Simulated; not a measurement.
A 5-atom cell of Na3OCl started from a crystallographic database at its r2SCAN geometry, run at 4 levels of theory. No spin polarisation and no zero-point or thermal motion.

The r2SCAN input:
```yaml
crystal:
  lattice:
    - [4.4663508371, 0.0, 0.0]
    - [0.0, 4.4663508371, 0.0]
    - [0.0, 0.0, 4.4663508371]
  atoms:
    - { symbol: Na, position: [0.5, 0.0, 0.0] }
    - { symbol: Na, position: [0.0, 0.5, 0.0] }
    - { symbol: Na, position: [0.0, 0.0, 0.5] }
    - { symbol: Cl, position: [0.5, 0.5, 0.5] }
    - { symbol: O, position: [0.0, 0.0, 0.0] }
kpoints:
  mp_grid: { grid: [6, 6, 6] }
  band_path:
    path: [[0.0, 0.0, 0.0], [0.0, 0.5, 0.0], [0.5, 0.5, 0.0], [0.5, 0.5, 0.5]]
    npoints: 1
hamiltonian:
  xc: r2scan
scf:
  occupations: { method: fixed }
  n_extra_bands: 5
output:
  forces: true
  stress: true
  eigenvalues: true
  write_density: true
  write_potential: true
  elf: true
  volumetric_format: npy
```

Main results, then, where recorded, the levels near the gap in eV from the Fermi energy (columns number the bands from 0), one row a point of the path (Γ, X, M, R):
```
Crystal: 5 atoms, lattice volume = 89.096 Å³
Symmetry: 48 space group operations
Space group: Pm-3m (ITA 221)
```
```
Basis set: ecut = 500 eV, 2301 PW (Γ)
k-points: 20 of 216
SCF 1 converged in 7 iterations: F = -6123.572623 eV  dr2 = 1.44e-8
Free energy (F): -6123.572623 eV
Fermi energy:    3.083167 eV
--- Stress (GPa, compression-positive) ---
       -0.004054       0.000000       0.000000
        0.000000      -0.004054       0.000000
        0.000000       0.000000      -0.004054
  P = ⅓ Tr σ = -0.0041 GPa (-0.041 kbar)
```
```tsv
band_16	band_17	band_18	band_19	band_20	band_21	band_22
-3.155	0.000	0.000	0.000	2.741	5.993	5.993
-3.079	-0.713	-0.117	-0.117	5.048	6.242	6.615
-3.038	-0.335	-0.335	-0.086	5.435	5.784	8.058
-3.537	-0.632	-0.632	-0.632	7.188	7.188	7.188
```

The r2SCAN gap is direct at Γ: 2.74 eV.

Problem. Another run on the same cell gave
```
Basis set: ecut = 500 eV, 2301 PW (Γ)
k-points: 10 of 64
SCF 1 stopped early in 4 iterations: F = -6123.571890 eV  dr2 = 2.43e-4
SCF 2 converged in 6 iterations: F = -6122.991455 eV  dr2 = 3.59e-8
hybrid outer 1: dexx = +3.037e-4 eV, tail = 4.68e-7 eV
SCF 3 converged in 2 iterations: F = -6122.991457 eV  dr2 = 2.75e-9
hybrid outer 2: dexx = +2.291e-9 eV, tail = 8.11e-9 eV, Δε = 2.55e-4 eV
Free energy (F): -6122.991457 eV
Fermi energy:    2.531869 eV
--- Stress (GPa, compression-positive) ---
       -0.270351       0.000000       0.000000
        0.000000      -0.270351       0.000000
        0.000000       0.000000      -0.270351
  P = ⅓ Tr σ = -0.2704 GPa (-2.704 kbar)
```
```tsv
band_16	band_17	band_18	band_19	band_20	band_21	band_22
-3.128	0.000	0.000	0.000	3.495	6.780	6.780
-3.045	-0.725	-0.126	-0.126	5.838	7.069	7.411
-3.003	-0.339	-0.339	-0.095	6.214	6.593	8.911
-3.519	-0.650	-0.650	-0.650	8.029	8.029	8.029
```
Which level of theory and mesh gave it?

Solution. It is r2SCANh, judged by the exchange loop and the size of the gap (a near hybrid could fit too), on 4×4×4; the blocks that differ from the first input, but for the band path:
```yaml
kpoints:
  mp_grid: { grid: [4, 4, 4] }
hamiltonian:
  xc: r2scanh
```
r2SCANh gives a direct gap of 3.49 eV at Γ. The mean stress, -0.3 GPa, is small, and the program warns that its thresholds are loose for a hybrid's stress.

Problem. In the first input these blocks are replaced (the band path and keys that only write files left aside):
```yaml
kpoints:
  mp_grid: { grid: [4, 4, 4] }
hamiltonian:
  xc: hse06
```
What comes out?

Solution.
```
Basis set: ecut = 420 eV, 1743 PW (Γ)
k-points: 10 of 64
SCF 1 stopped early in 3 iterations: F = -6110.950828 eV  dr2 = 1.85e-4
Exchange kernel: α = 0.2500, screened, ω = 0.2079 Å⁻¹, Wigner–Seitz truncation, v(0) = 1042.0439 eV·Å³, q-mesh 4×4×4
SCF 2 stopped early in 7 iterations: F = -6111.890930 eV  dr2 = 2.10e-6
hybrid outer 1: dexx = +8.477e-3 eV, tail = 2.44e-5 eV
SCF 3 converged in 4 iterations: F = -6111.890730 eV  dr2 = 1.61e-9
hybrid outer 2: dexx = +3.157e-7 eV, tail = 1.06e-8 eV, Δε = 2.17e-3 eV
Free energy (F): -6111.890730 eV
Fermi energy:    2.305012 eV
--- Stress (GPa, compression-positive) ---
        0.423427       0.000000       0.000000
        0.000000       0.423427       0.000000
        0.000000       0.000000       0.423427
  P = ⅓ Tr σ = 0.4234 GPa (4.234 kbar)
```
```tsv
band_16	band_17	band_18	band_19	band_20	band_21	band_22
-2.960	0.000	0.000	0.000	3.581	6.954	6.954
-2.866	-0.752	-0.133	-0.133	5.973	7.137	7.626
-2.823	-0.344	-0.344	-0.104	6.363	6.690	9.008
-3.347	-0.678	-0.678	-0.678	8.152	8.152	8.152
```
HSE06 gives a direct gap of 3.58 eV at Γ. The mean stress, +0.4 GPa, is small, and the program warns that its thresholds are loose for a hybrid's stress.

Problem. Another run on the same cell gave
```
Basis set: ecut = 420 eV, 1743 PW (Γ)
k-points: 10 of 64
SCF 1 stopped early in 3 iterations: F = -6110.950080 eV  dr2 = 2.01e-4
SCF 2 stopped early in 7 iterations: F = -6113.330379 eV  dr2 = 1.60e-5
hybrid outer 1: dexx = +3.090e-2 eV, tail = 1.31e-4 eV
SCF 3 converged in 4 iterations: F = -6113.330061 eV  dr2 = 1.29e-8
hybrid outer 2: dexx = +4.813e-6 eV, tail = 1.14e-7 eV, Δε = 3.47e-3 eV
SCF 4 converged in 2 iterations: F = -6113.330061 eV  dr2 = 4.04e-10
hybrid outer 3: dexx = +1.644e-9 eV, tail = 9.27e-10 eV, Δε = 1.23e-4 eV, ΔF = 8.62e-26 eV/Å
Free energy (F): -6113.330061 eV
Fermi energy:    1.311452 eV
--- Stress (GPa, compression-positive) ---
       -0.094411       0.000000       0.000000
        0.000000      -0.094411       0.000000
        0.000000       0.000000      -0.094411
  P = ⅓ Tr σ = -0.0944 GPa (-0.944 kbar)
```
```tsv
band_16	band_17	band_18	band_19	band_20	band_21	band_22
-2.964	0.000	0.000	0.000	5.161	8.558	8.558
-2.862	-0.768	-0.147	-0.147	7.594	8.823	9.231
-2.818	-0.349	-0.349	-0.117	7.963	8.340	10.720
-3.365	-0.701	-0.701	-0.701	9.841	9.841	9.841
```
Which level of theory and mesh gave it?

Solution. It is DDH-PBE0, judged by the exchange loop and the size of the gap (a near hybrid could fit too), on 4×4×4; the blocks that differ from the first input, but for the band path:
```yaml
crystal:
  host: atoms
kpoints:
  mp_grid: { grid: [4, 4, 4] }
hamiltonian:
  xc:
    exchange: pbe
    correlation: pbe
    exx: { coeff: inverse_dielectric }
```
The DDH-PBE0 gap is direct at Γ: 5.16 eV. The mean stress, -0.1 GPa, is small, and the program warns that its thresholds are loose for a hybrid's stress.

The hybrids run on coarser meshes, which limits their stresses and small splittings of levels.

Totals of different functionals can't be compared.

The meshes of the hybrids are coarse, so their gaps aren't converged to the digits shown.

Cost: 8 timed runs behind this (inputs of 5 atoms) took 2.9 to 33 s of wall time each (median 20 s), on 2 threads of AMD EPYC 7R13 (Zen 3), plus one NVIDIA H100 GPU for 3 of the runs. For example: PBE band structure, 2.9 s on 2 threads; r2SCAN single point, 5.4 s on 2 threads; PBE relaxation, 8.6 s on 2 threads; r2SCAN relaxation, 16 s on 2 threads; r2SCANh single point, 25 s on one NVIDIA H100 GPU, with 2 threads; HSE06 single point, 27 s on one NVIDIA H100 GPU, with 2 threads. This isn't a like-for-like benchmark. The machines were shared, and the program was a development build.
